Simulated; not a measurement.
**CoO: how the k-point mesh moves the results**

These are results of DFT PBEsol, scalar-relativistic, plane waves, PAW, not measurements.

```yaml
crystal:
  lattice:
    - [3.19765, 0.00000, 0.00000]
    - [-1.59882, 2.76924, 0.00000]
    - [0.00000, 0.00000, 5.22871]
  atoms:
    - { symbol: Co, position: [0.00000, 0.00000, 0.00347] }
    - { symbol: Co, position: [0.33333, 0.66667, 0.50336] }
    - { symbol: O, position: [0.00000, 0.00000, 0.37161] }
    - { symbol: O, position: [0.33333, 0.66667, 0.87156] }
```

* plane-wave cutoff: 420 eV
* occupation rule: Gaussian smearing, 0.1 eV
* list of starting moments (μB, in atom order): -2.3 2.3 0.18 -0.18
* check for lower electronic states after the SCF: on

The atoms are held and the k-point mesh is swept. Energies are extrapolated to zero smearing and count from the reference run, 18×18×10. The cell isn't necessarily relaxed at this level. The meshes are Γ-centred. Pressure is positive in compression.

Times are rough; the reference took 3.3 min on 1 thread of Intel(R) Xeon(R) Platinum 8259CL CPU @ 2.50GHz (Skylake/Cascade Lake), on a shared host, peak memory 0.99 GiB.

Problem. Tried: 1×1×1, 3×3×2, 6×6×2, 6×6×4, 12×12×4, 12×12×6, 12×12×8, 18×18×8, 18×18×10. From which k-point mesh on does the energy per atom stay within 100, 10 and 1 meV of the reference?

Solution. 3×3×2 for 100 meV, 3×3×2 for 10 meV, 6×6×4 for 1 meV. The reference itself isn't shown to be converged. At 3×3×2, where the energy is within 10 meV, force components still miss by up to 0.056 eV/Å, where the largest force is 0.114 eV/Å.

| mesh | ΔE (meV/atom) | P (GPa) | largest change of a force component (eV/Å) | cell moment (μB) | irreducible points | wall time (s) |
| --- | --- | --- | --- | --- | --- | --- |
| 1×1×1 | 746 | -7.18 | 2.590 | -2.00 | 1 | 3.2 |
| 3×3×2 | -6.64 | -9.22 | 0.056 | 0.00 | 6 | 4.9 |
| 6×6×2 | 4.56 | -9.58 | 0.032 | 0.00 | 14 | 9.1 |
| 6×6×4 | 0.93 | -9.89 | 0.001 | 0.00 | 24 | 15 |
| 12×12×4 | 0.06 | -9.77 | 0.003 | 0.00 | 69 | 47 |
| 12×12×6 | 0.05 | -9.78 | 0.001 | 0.00 | 100 | 70 |
| 12×12×8 | 0.05 | -9.78 | 0.001 | 0.00 | 131 | 81 |
| 18×18×8 | 0.00 | -9.78 | 0.000 | 0.00 | 266 | 150 |
| 18×18×10 | 0.00 | -9.78 | 0.000 | 0.00 | 330 | 200 |

The check for lower electronic states wasn't made in the run 1×1×1.

This wurtzite form isn't the usual stable structure of the compound.

2 further runs of this set didn't finish or converge.